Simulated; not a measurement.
SiC: moving Si off its site

SiC, F-43m, a = 4.356 Å. The compound has several low-lying forms, and this is one of them. The program: r2SCAN, PAW, 500 eV, Γ-centred 10×10×10 mesh on 2 atoms, Gaussian smearing 0.05 eV; no spin polarisation.

```
CELL_PARAMETERS angstrom
0.00000 2.17814 2.17814
2.17814 0.00000 2.17814
2.17814 2.17814 0.00000
ATOMIC_POSITIONS crystal
Si 0.00000 0.00000 0.00000
C 0.75000 0.75000 0.75000
```

Atom 1 (Si) moves by x along the unit vector (-0.577, -0.577, -0.577), with its periodic images; all else is held. y is the free energy of the cell over the start, F the force along the path summed over the moved atoms.

| x (Å) | y (meV) | F (eV/Å) |
| --- | --- | --- |
| -0.1000 | 85.8 | 1.59 |
| -0.0750 | 50.0 | 1.26 |
| -0.0500 | 23.0 | 0.89 |
| -0.0250 | 6.0 | 0.47 |
| 0.0000 | 0.0 | 0.00 |
| 0.0250 | 6.4 | -0.52 |
| 0.0500 | 26.4 | -1.09 |
| 0.0750 | 61.4 | -1.72 |
| 0.0875 | 85.0 | -2.06 |
| 0.1000 | ? | ? |

Question: Fit y = c2 x² + c3 x³ + c4 x⁴ to the energies of the other rows, give the force constant, and predict energy and force of the missing row.

Answer: Least squares on the rows shown. y = 9865 x² + 13530 x³ + 6793 x⁴. The force constant is 2 c2 = 19.7 eV/Å² (for all images moving together, not for a lone atom). With two atoms in a cubic cell this is the optical mode at Γ without the LO field: ω = 521.5 √(2 c2/μ) = 799 cm⁻¹ for μ = 8.41 u. The force −dy/dx at the missing row is -2.41 eV/Å (computed -2.41). At x = 0.1000 the fit asked for gives 112.9 meV. The run gave 112.9 meV, the same to the digits shown.

Cost: 10 runs of about 1.1 core-minutes in all, on Intel Xeon Platinum 8259CL (Skylake/Cascade Lake) (shared hosts).